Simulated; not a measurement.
**TiFeSi, one structure, two calculations**

Cell: a computed structure from the Materials Project (it need not be an observed phase).

```cif
data_TiFeSi
_symmetry_space_group_name_H-M 'Ima2'
_symmetry_Int_Tables_number 46
_cell_length_a 6.9408
_cell_length_b 10.7469
_cell_length_c 6.2593
_cell_angle_alpha 90.000
_cell_angle_beta 90.000
_cell_angle_gamma 90.000
loop_
_atom_site_label
_atom_site_type_symbol
_atom_site_symmetry_multiplicity
_atom_site_Wyckoff_symbol
_atom_site_fract_x
_atom_site_fract_y
_atom_site_fract_z
Ti1 Ti 4 b 0.2500 0.5034 0.4161
Ti2 Ti 4 b 0.2500 0.7736 0.2649
Ti4 Ti 4 b 0.2500 0.3042 0.7994
Fe7 Fe 4 a 0.5000 0.0000 0.2513
Fe9 Fe 8 c 0.0337 0.1233 0.6211
Si13 Si 4 b 0.2500 0.9698 0.5071
Si14 Si 8 c 0.4916 0.3325 0.4951
```

One atom of each set is listed; the run and its k-mesh use a cell of 18 atoms with edges of 7.12, 7.12, 7.12 Å.

First run. Method: Kohn–Sham DFT, PBE, plane waves and PAW, scalar-relativistic, collinear spin, 420 eV cutoff, Γ-centred 6×6×6 k-points, Fermi–Dirac smearing 0.02 eV. Start moments as typed (μB): 2 on each Ti, 4 on each Fe, none on the rest.

```
site  V_zz (10²¹ V/m²)     η  m (μB)
 Ti1             -1.19  0.73   -0.02
 Ti2              1.26  0.80   -0.01
 Ti4             -2.13  0.08   -0.01
 Fe7              2.73  0.05    0.95
 Fe9              1.55  0.92   -0.23
Si13             -2.02  0.73    0.00
Si14              0.99  0.24    0.00
```

Second run. The same atoms and settings, except that the mesh is 7×7×7 and the Fermi–Dirac smearing is 0.05 eV.

(1) What does the second run give?

## Answers

(1) 

```json
{"site": "Ti1", "V_zz": "-1.18", "η": "0.72", "change of V_zz": "+0.01", "m (μB)": "-0.02"}
{"site": "Ti2", "V_zz": "1.28", "η": "0.80", "change of V_zz": "+0.02", "m (μB)": "-0.01"}
{"site": "Ti4", "V_zz": "-2.12", "η": "0.10", "change of V_zz": "+0.01", "m (μB)": "-0.01"}
{"site": "Fe7", "V_zz": "2.75", "η": "0.04", "change of V_zz": "+0.02", "m (μB)": "0.95"}
{"site": "Fe9", "V_zz": "1.50", "η": "0.94", "change of V_zz": "-0.05", "m (μB)": "-0.22"}
{"site": "Si13", "V_zz": "-2.01", "η": "0.73", "change of V_zz": "+0.01", "m (μB)": "0.00"}
{"site": "Si14", "V_zz": "0.97", "η": "0.25", "change of V_zz": "-0.02", "m (μB)": "0.00"}
```

The largest change of V_zz is on Fe9, from 1.55 to 1.50. In per cent, |V_zz| changes by -1 on Ti, +1 on Fe, 0 on Si (all sites that start above 2). Isomer shifts (Fe against α-Fe, from the density at the nucleus and a line fitted to measured compounds for each functional; the lines scatter by about 0.1 mm/s, so smaller changes between functionals mean little): Fe7 0.08 → 0.08 mm/s; Fe9 0.04 → 0.04 mm/s.

With these PAW files V_zz is typically within 2 to 3 % of all-electron values, but misses above 10 % occur on Fe. The run lost most of its start moments on Ti and Fe; a state with other moments may lie lower. The magnetic order is the one that the run reached from its start moments, not necessarily the measured one.

Of two timed runs behind this (inputs of 18 atoms), the shorter took 4.6 min of wall time and the longer 7 min, on 4 threads of Arm Neoverse V1. Launch command: `dft run input.yaml --threads 4 --pin off --max-ram 8192MiB --backend cpu --events-out ev --progress --plain --runs-dir out`. The hosts were shared, so the times are rough. The program was a development build.
